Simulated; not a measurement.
Single points with PBE, PAW, spin-restricted, at the geometries given.

Task: Rank them by the largest force on an atom, smallest first.
A.
YGe2Ru2 (420 eV, 9×9×9 mesh on the cell that ran, as a rule the primitive one, fermi-dirac 0.0492 eV)
```
Y Ru Ge
1.0
     0.00000    4.23071    0.00000
     4.23071    0.00000    0.00000
     2.11536    2.11536   -4.85463
Y Ru Ge
1 2 2
Direct
  0.00000 0.00000 0.00000
  0.75000 0.25000 0.50000
  0.25000 0.75000 0.50000
  0.37500 0.37500 0.25000
  0.62500 0.62500 0.75000
```
B.
BeAu (420 eV, 7×7×7 mesh on the cell that ran, as a rule the primitive one, gaussian 0.1079 eV)
Space group P2_13 (No. 198). a = 4.714 Å, b = 4.714 Å, c = 4.714 Å, α = 90.00°, β = 90.00°, γ = 90.00°
```tsv
atom	site	symmetry	x	y	z
Au	4a	.3.	0.1500	0.1500	0.1500
Be	4a	.3.	0.8440	0.8440	0.8440
```
C.
Si2Ag (420 eV, 12×12×6 mesh on the cell that ran, as a rule the primitive one, fermi-dirac 0.1 eV)
```cif
data_structure
_symmetry_space_group_name_H-M 'P4/mmm'
_symmetry_Int_Tables_number 123
_cell_length_a 2.9036
_cell_length_b 2.9036
_cell_length_c 5.9909
_cell_angle_alpha 90.000
_cell_angle_beta 90.000
_cell_angle_gamma 90.000
_cell_volume 50.51
loop_
_atom_site_label
_atom_site_type_symbol
_atom_site_symmetry_multiplicity
_atom_site_Wyckoff_symbol
_atom_site_fract_x
_atom_site_fract_y
_atom_site_fract_z
_atom_site_occupancy
Si1 Si 2 h 0.50000 0.50000 0.29500 1
Ag1 Ag 1 a 0.00000 0.00000 0.00000 1
```

Result: B (0.09 eV/Å), A (0.83 eV/Å), C (0.95 eV/Å).

Origins: YGe2Ru2, a known structure type with other elements, at an estimated volume; BeAu, a database entry at a rescaled volume; Si2Ag, a known structure type with other elements, at an estimated volume.

Cost: 3 timed runs behind this (inputs of 3 to 8 atoms) took 17 to 88 s of wall time each, on one thread (processor not recorded). The program was a development build.
